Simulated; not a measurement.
## Notes on Sr2AlPd2

```
CELL_PARAMETERS angstrom
-5.18424 0.00000 3.00850
5.18424 0.00000 3.00850
0.00000 7.75677 3.00850
ATOMIC_POSITIONS crystal
Sr 0.30638 0.64160 0.09872
Sr 0.74032 0.40510 0.90128
Sr 0.39160 0.55638 0.59872
Sr 0.15510 0.99032 0.40128
Pd 0.74642 0.06900 0.24458
Pd 0.31358 0.99100 0.75542
Pd 0.81900 0.99642 0.74458
Pd 0.74100 0.56358 0.25542
Al 0.00000 0.00000 0.00000
Al 0.75000 0.25000 0.50000
```

Level: PBE, no spin polarisation; 420 eV; 6×6×6 Γ-centred mesh; fermi-dirac occupations (width 0.1 eV); the program, fixed geometry.

**Question.** What does the stress say?

**Answer.** The pressure is 2.2 GPa (compression positive), so with the atoms held at these fractions the cell would first expand.

**Question.** What happens at the Fermi level?

**Answer.** It is a metal, with about 5.4 states/eV a cell as the mean within 0.25 eV of the Fermi level.

**Question.** Which atom feels the largest force, and which way?

**Answer.** The largest is on Al9 (and as large on other atoms): 0.07 eV/Å, components (0.00, 0.00, 0.07). It makes 86° with the line to a nearest neighbour, Pd5 at 2.54 Å.

**Question.** What is the formation energy?

**Answer.** -0.67 eV an atom against the elements' usual phases (free molecules for gases, crystals otherwise, with no correction for O₂ or N₂), so it is bound against them; other compounds may still compete. Relaxing would lower it.

Origin: a database entry at a rescaled volume.

It took 2.3 min on 1 thread of Intel(R) Xeon(R) 6975P-C (Granite Rapids), with other jobs on the host, peak memory 1.2 GiB, starting from a saved density. The time holds forces, stress, Bader, DOS, bands, ELF.
